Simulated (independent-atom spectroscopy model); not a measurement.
Calculated for a thin film: kinematic factor at the mean atomic weight, Rutherford cross section in the laboratory frame with L'Ecuyer screening, area = atoms × cross section. Energy loss, isotope splitting and nuclear resonances are left out, resolution is ideal, and atoms about as light as the ion give no peak. Conditions: 2.3 MeV ⁴He ions, scattering angle 170°.

Question: Which composition gives this spectrum?

```tsv
energy (keV)	relative intensity
834	11.7
1530	18.4
1965	100.0
```

In this model the signal per atom, relative to the largest, is 0.0294 for the peak at 834, 0.184 for the peak at 1530, 1.00 for the peak at 1965.

A. KRuO₄
B. K₂RuO₄
C. KRu₄O₈
D. K₂Ru₂O₅

Answer: A. Assignments: 834 O, 1530 K, 1965 Ru. Intensity over signal per atom gives O 11.7/0.0294 ≈ 400, K 18.4/0.184 ≈ 100, Ru 100.0/1.00 ≈ 100, in the ratio 4 : 1 : 1.
